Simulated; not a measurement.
**Energy landscape near a LiMg structure**

Level of theory: DFT PBEsol, scalar-relativistic, plane waves, PAW.

Cutoff 420 eV; k points 15×15×15 on the computed 2-atom cell (Γ-centred); Gaussian smearing, width 0.10 eV; no spin polarisation.

Reference cell:

```yaml
crystal:
  lattice:
    - [1.54575, 0.89244, 5.08105]
    - [-1.54575, 0.89244, 5.08105]
    - [0.00000, -1.78488, 5.08105]
  atoms:
    - { symbol: Li, position: [0.00000, 0.00000, 0.00000] }
    - { symbol: Mg, position: [0.50000, 0.50000, 0.50000] }
```

Each variant moves atoms of this cell by the vectors given, if any (Å), and then applies a symmetric strain (tensor components, Cartesian axes). The reference cell isn't relaxed at this level. Energies are per atom at zero smearing, counted from the lowest variant. Pressure is positive in compression.

1. strain (xx yy zz yz xz xy, %) -1.74 -1.74 4.26 0.00 0.00 0.00
2. no strain; moves: Mg2 (0.000, 0.045, 0.000)
3. no strain; moves: Mg2 (0.143, -0.333, -0.097)

| variant | ΔE (meV/atom) | P (GPa) | largest force (eV/Å) | space group |
| --- | --- | --- | --- | --- |
| 1 | 13.9 | -0.04 | 0.00 | R-3m |
| 2 | 0.0 | -0.18 | 0.02 | Cm |
| 3 | 18.8 | -0.01 | 0.26 | P1 |

Timing: 3 timed runs behind this (PBEsol single point; inputs of 2 atoms) took 3.8 to 29 s of wall time each, on one thread (processor not recorded). Launch command: `dft run input.yaml --threads 1 --pin off --max-ram 1331MiB --backend cpu --events-out ev --progress --plain --runs-dir out`. The program was a development build.
